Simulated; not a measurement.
Relaxing SeO2

Computed with DFT PBE, scalar-relativistic, plane waves, PAW. Cutoff 420 eV, Γ-centred k mesh, Gaussian smearing, no spin polarisation in the final step.

The start is a database structure of SeO2, space group P4_2/mbc (No. 135).

```
CELL_PARAMETERS angstrom
8.37186 0.00000 0.00000
0.00000 8.37186 0.00000
0.00000 0.00000 5.08260
ATOMIC_POSITIONS crystal
Se 0.29259 0.36464 0.50000
Se 0.70741 0.63536 0.50000
Se 0.36464 0.70741 0.00000
Se 0.63536 0.29259 0.00000
Se 0.86464 0.79259 0.00000
Se 0.20741 0.86464 0.50000
Se 0.79259 0.13536 0.50000
Se 0.13536 0.20741 0.00000
O 0.32623 0.55724 0.50000
O 0.67377 0.44276 0.50000
O 0.55724 0.67377 0.00000
O 0.44276 0.32623 0.00000
O 0.05724 0.82623 0.00000
O 0.17377 0.05724 0.50000
O 0.82623 0.94276 0.50000
O 0.94276 0.17377 0.00000
O 0.13909 0.36091 0.25000
O 0.63909 0.13909 0.75000
O 0.36091 0.86091 0.75000
O 0.86091 0.63909 0.25000
O 0.86091 0.63909 0.75000
O 0.36091 0.86091 0.25000
O 0.63909 0.13909 0.25000
O 0.13909 0.36091 0.75000
```

Steps on the 2×2×4 mesh (24 atoms). 9 of 11 steps are shown, and the free energy counts from the last. Trial steps that were taken back and renewals of the plane-wave basis can be among the rows.

```tsv
step	ΔF (meV/atom)	V (Å³/atom)	P (GPa)	largest force component (eV/Å)
1	15.9	14.84	4.86	0.433
2	14.6	16.49	0.63	0.419
3	9.5	16.07	1.21	0.414
4	40.0	15.99	-4.06	2.043
5	7.6	16.00	-0.08	0.079
8	1.3	16.04	0.65	0.018
9	1.8	16.45	0.07	0.084
10	2.2	16.60	0.01	0.011
11	0.0	16.60	0.09	0.011
```

A final relaxation ran on a 4×4×6 mesh. The relaxed crystal, P4_2/mbc (No. 135):

```
Se O
1.0
     8.77335    0.00000    0.00000
     0.00000    8.77335    0.00000
     0.00000    0.00000    5.20655
Se O
8 16
Direct
  0.28676 0.36676 0.50000
  0.71324 0.63324 0.50000
  0.36676 0.71324 0.00000
  0.63324 0.28676 0.00000
  0.86676 0.78676 0.00000
  0.21324 0.86676 0.50000
  0.78676 0.13324 0.50000
  0.13324 0.21324 0.00000
  0.31950 0.55082 0.50000
  0.68050 0.44918 0.50000
  0.55082 0.68050 0.00000
  0.44918 0.31950 0.00000
  0.05082 0.81950 0.00000
  0.18050 0.05082 0.50000
  0.81950 0.94918 0.50000
  0.94918 0.18050 0.00000
  0.13940 0.36060 0.25000
  0.63940 0.13940 0.75000
  0.36060 0.86060 0.75000
  0.86060 0.63940 0.25000
  0.86060 0.63940 0.75000
  0.36060 0.86060 0.25000
  0.63940 0.13940 0.25000
  0.13940 0.36060 0.75000
```

* Volume per atom: 16.7 Å³
* Density: 3.7 g/cm³
* Energy over the elements: -0.683 eV/atom
* Gap on the 4×4×6 mesh: 3.37 eV

The zero of energy is the elements' standard structures at the same level (O₂ as a molecule); no fitted shifts are applied.

The final run used a 4×4×6 mesh on its 24-atom cell and 0.02 eV smearing. Weakly bound directions are ill-defined at this level, which has no dispersion term.

Symmetry constrained the relaxation, so the result can be a saddle point.

Cost: 3 runs of about 23 core-minutes in all, on Arm Neoverse V1 (shared hosts).